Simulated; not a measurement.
A crystal relaxed with r2SCAN+rVV10 has space group P6_3/m (No. 176) and a = 6.006 Å, c = 6.353 Å.

| atom | site | x | y | z |
| --- | --- | --- | --- | --- |
| Xx | 2c | 0.3333 | 0.6667 | 0.2500 |
| Cl | 6h | 0.3157 | 0.9472 | 0.2500 |

The r2SCAN gap is indirect, 4.97 eV (k = (0.302, 0.344, 0) to Γ), below the direct gap of 5.36 eV at L–M (0.60 of the way from L). With PBE the valence top lies at M–K (0.90 of the way from M) and the conduction bottom at Γ–A (0.20 of the way from Γ), 4.44 eV higher; the smallest vertical gap, at L–M (0.60 of the way from L), is 4.79 eV. Meshes: r2SCAN 6×6×4, PBE 6×6×4. r2SCAN's ε∞ is 2.7 along x and y, 2.2 along z.

**Question.** Which element is Xx?
A. Ga
B. Tl
C. B
D. Al

**Answer.** C. Xx is B: an 8-atom cell of BCl₃ started from a crystallographic database. B has 3 Cl at 1.74 Å; Cl has 1 B at 1.74 Å.

Calculated for a static, non-magnetic cell.

Where an edge lies off the special points, it is a point of the mesh or the k point where a search put PBE's edge or least direct gap, reused for the other functionals, whose own edges may lie a little apart; PBE's own value is read along its path and can be a few hundredths of an eV high.

Coordinates of k points refer to the reciprocal vectors of the primitive cell of the runs.

Run times: 5 timed runs behind this (inputs of 8 atoms) took 8.8 s to 3.7 min of wall time each (median 31 s), on 2 threads of AMD EPYC 7R13 (Zen 3). Of these: r2SCAN single point, 8.8 s; PBE band structure, 9.4 s; r2SCAN+rVV10 relaxation, 65 s. This isn't a like-for-like benchmark. The hosts were shared, so the times are rough. The program was a development build.
